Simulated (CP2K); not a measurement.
Crystal: SnSeS.

```
CELL_PARAMETERS angstrom
3.76020 0.00000 0.00000
-1.88010 3.25643 0.00000
0.00000 0.00000 6.36403
ATOMIC_POSITIONS crystal
Sn 0.33333 0.66667 0.00765
Se 0.00000 0.00000 0.75771
S 0.66667 0.33333 0.23464
```

The cell comes from a database or a generator and needn't be the stable form of this composition.

Program: CP2K 2026.2. Alike in all runs: no spin polarisation; cell as given; k mesh 8 × 8 × 4. Hardware: 1 thread of AMD EPYC 9R45 96-Core Processor (Zen 5) (shared host).

Task: Order these runs on this cell by their wall time, lowest first.
A. task single point; level PBEsol; potentials or basis POTENTIAL_UZH Sn GTH-PBE-q4, Se GTH-PBE-q6, S GTH-PBE-q6; TZVP-MOLOPT-PBE-GTH basis; smearing fermi-dirac 0.05 eV; EPS_DEFAULT 1.0E-10; NGRIDS 4; CUTOFF of the grids 450 Ry
B. task band structure; level SCAN; potentials or basis POTENTIAL_UZH Sn GTH-SCAN-q4, Se GTH-SCAN-q6, S GTH-SCAN-q6; TZVP-MOLOPT-SCAN-GTH basis; smearing fermi-dirac 0.0259 eV; EPS_DEFAULT 1.0E-10; NGRIDS 5; CUTOFF of the grids 675 Ry; points a segment of the path (NPOINTS) 10; bands added on the path 6
C. task band structure; level TB-mBJ; potentials or basis POTENTIAL_UZH Sn GTH-PBE-q4, Se GTH-PBE-q6, S GTH-PBE-q6; TZVP-MOLOPT-PBE-GTH basis; smearing fermi-dirac 0.05 eV; EPS_DEFAULT 1.0E-9; NGRIDS 4; CUTOFF of the grids 675 Ry; points a segment of the path (NPOINTS) 6; bands added on the path 6

Result: A (13 s), C (46 s), B (100 s).

Caveats: this is a model potential without an energy functional, so only levels have meaning (some runs).
